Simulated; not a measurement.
This script drives the program through its Python package.

Input file `hgte.extxyz`:
```text
6
Lattice="4.6554375 0.0 0.0 -2.32771875 4.03172714 0.0 0.0 0.0 10.42318864" Properties=species:S:1:pos:R:3 pbc="T T T"
Hg    0.73588857    1.27459639    0.00000000
Hg   -1.59183018    2.75713075    6.94879246
Hg    3.18366037    0.00000000    3.47439618
Te    1.13027261    1.95768958    5.21159432
Te   -1.19744615    2.07403756    1.73719814
Te    2.39489229    0.00000000    8.68599050
```

The script, `mass_hgte.py`:
```python
"""Effective masses of HgTe by finite differences."""

import dft as az
import numpy as np

SETTINGS = {
    "mesh": (6, 6, 2),
    "functional": "pbesol",
    "max_iterations": 70,
    "smearing": "fixed",
}

crystal = az.Crystal.from_extxyz("hgte.extxyz")

job = (
    crystal.calculation()
    .basis(17 * az.Ha)
    .kpoints(*SETTINGS["mesh"], center="gamma")
    .functional(SETTINGS["functional"])
    .scf(max_iterations=SETTINGS["max_iterations"])
    .occupations(SETTINGS["smearing"])
)
# find the band extrema among the mesh points first
result = job.band_table().run(threads=1)
rep = result.report
levels = np.array(rep["eigenvalues_ev"])
filled = round(rep["n_electrons"] / 2)
edges = {"top filled band": (filled - 1, levels[:, filled - 1].argmax()), "lowest empty band": (filled, levels[:, filled].argmin())}
gap = levels[:, filled].min() - levels[:, filled - 1].max()
print(f"gap on the mesh {gap:.3f} eV")
if gap <= 0.05:
    print("no gap: band-edge masses have no meaning here")
    edges = {}
reciprocal = 2 * np.pi * np.linalg.inv(result.lattice.cell_ang).T
step = 0.008  # 1/A

# second differences give the curvature tensor; masses are hbar^2/m_e = 7.61996 eV A^2 over its eigenvalues
pairs = [(0, 1), (0, 2), (1, 2)]
moves = [sign * axis for axis in np.eye(3) for sign in (-1, 1)]
moves += [s1 * np.eye(3)[i] + s2 * np.eye(3)[j] for i, j in pairs for s1 in (1, -1) for s2 in (1, -1)]
for name, (band, index) in edges.items():
    together = int(np.sum(np.abs(levels[index] - levels[index, band]) < 2e-3))
    print(name, "at k =", np.round(rep["kpoints_frac"][index], 4), f"E = {levels[index, band]:.4f} eV, degeneracy {together}")
    centre = np.array(rep["kpoints_frac"][index]) @ reciprocal
    points = [centre] + [centre + step * move for move in moves]
    table = job.band_structure(points, intervals=1, cartesian=True).run(threads=1).band_structure().channels[0].eigenvalues_ev
    if together > 1:
        level = np.flatnonzero(np.abs(levels[index] - levels[index, band]) < 2e-3)
        along = (table[1, level] + table[2, level] - 2 * table[0, level]) / step ** 2
        print("  degenerate level, no single mass tensor; masses of its branches along x:", np.round(7.61996 / along, 3), "m_e")
        continue
    e = table[:, band]
    hessian = np.diag((e[1:7:2] + e[2:7:2] - 2 * e[0]) / step ** 2)
    for (i, j), (pp, pm, mp, mm) in zip(pairs, e[7:].reshape(3, 4)):
        hessian[i, j] = hessian[j, i] = (pp - pm - mp + mm) / (4 * step ** 2)
    curvatures, axes = np.linalg.eigh(hessian)
    slope = (e[2:7:2] - e[1:7:2]) / (2 * step)
    print("  slope (eV A):", np.round(slope, 3) + 0.0, "" if np.abs(slope).max() < 0.05 else "- no extremum here, so these are local curvatures and no band-edge masses")
    for curvature, axis in zip(curvatures, axes.T):
        print(f"  principal mass {7.61996 / curvature:8.3f} m_e along", np.round(axis, 2) + 0.0)
```

It is started by `python mass_hgte.py`. How long does it take on 1 thread of Arm Neoverse V2 (shared host), and how much memory does it need?

It took about 77 s, with a peak of 0.55 GiB, for 3 runs of the engine.

Running `python mass_hgte.py` prints:
```text
gap on the mesh 0.605 eV
top filled band at k = [ 0.   0.  -0.5] E = 8.9380 eV, degeneracy 1
  slope (eV A): [0. 0. 0.]
  principal mass   -0.497 m_e along [ 0. -1.  0.]
  principal mass   -0.497 m_e along [-1.  0.  0.]
  principal mass   -1.383 m_e along [0. 0. 1.]
lowest empty band at k = [0. 0. 0.] E = 9.5431 eV, degeneracy 1
  slope (eV A): [0. 0. 0.]
  principal mass    1.534 m_e along [ 0.99 -0.11  0.  ]
  principal mass    1.534 m_e along [0.11 0.99 0.  ]
  principal mass    0.283 m_e along [0. 0. 1.]
```

What to keep in mind:
- Spin-orbit coupling, left out here, can change this gap by several tenths of an eV, and inverted bands can meet off the mesh.
- The computed bands are complete only to about 5.0 eV above the Fermi level.
- This cell is a computed structure, which may not be the phase found in nature.
- Levels are Kohn-Sham eigenvalues on this mesh, without spin-orbit coupling.
- The masses are finite-difference curvatures at extrema found on a coarse mesh, which needn't be the true band edges; a step that is long against the gap makes them too heavy. At a valence maximum the curvature is negative (the hole mass is its size); mixed signs mark a saddle. Spin-orbit coupling is left out, and light masses scale with the Kohn-Sham gap.
